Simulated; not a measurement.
Write the native input for the program that does the following.

- Task: single point
- Functional: PBEsol
- Potentials or basis: built-in PAW
- Cutoff: 420 eV (not typed: the program's choice for these potentials)
- k mesh: 11 × 11 × 11
- Occupations: fermi-dirac, width 0.05 eV
- Spin: no spin polarisation

The system is Ge2Mo.

```
CELL_PARAMETERS angstrom
-1.66010 1.66010 4.09319
1.66010 -1.66010 4.09319
1.66010 1.66010 -4.09319
ATOMIC_POSITIONS crystal
Mo 0.01634 0.99462 0.00767
Ge 0.33169 0.32600 0.98236
Ge 0.66364 0.66549 0.00999
```

The cell comes from a database or a generator and needn't be the stable form of this composition.

The cell isn't the ideal one: atoms moved at random, drawn with an rms of 0.05 Å.

The input as run:

input.yaml

```yaml
crystal:
  lattice:
    - [-1.6600964644, 1.6600964644, 4.0931896642]
    - [1.6600964644, -1.6600964644, 4.0931896642]
    - [1.6600964644, 1.6600964644, -4.0931896642]
  atoms:
    - { symbol: Mo, position: [0.016343, -0.00538, 0.007671] }
    - { symbol: Ge, position: [0.331691, 0.326002, -0.017636] }
    - { symbol: Ge, position: [0.663636, 0.665488, 0.009985] }
hamiltonian:
  xc: pbesol
  pseudopotentials: { kind: paw }
kpoints:
  mp_grid: { grid: [11, 11, 11] }
scf:
  occupations: { method: fermi_dirac, width: 0.05 }
output:
  forces: true
  stress: true
  eigenvalues: true
  write_density: true
  write_potential: true
  elf: true
  volumetric_format: npy
```

Potentials or basis: built-in PAW.

Run with:

```sh
$ dft run input.yaml --threads 2 --pin off --max-ram 5632MiB --backend cpu --events-out ev --progress --plain --runs-dir out
```

Results of the run:

```json
{
 "Pressure": "-1.9 GPa",
 "Largest force": "0.438 eV/Å",
 "Band gap on the k mesh": "none (metal or under the smearing width)"
}
```

Caveat: the PAW data sets come from PBE, with cores solved anew for the run's functional, which leaves a small shift of forces and pressure.

It took 87 s on 2 threads of Arm Neoverse N1, with other jobs on the host, peak memory 0.92 GiB.
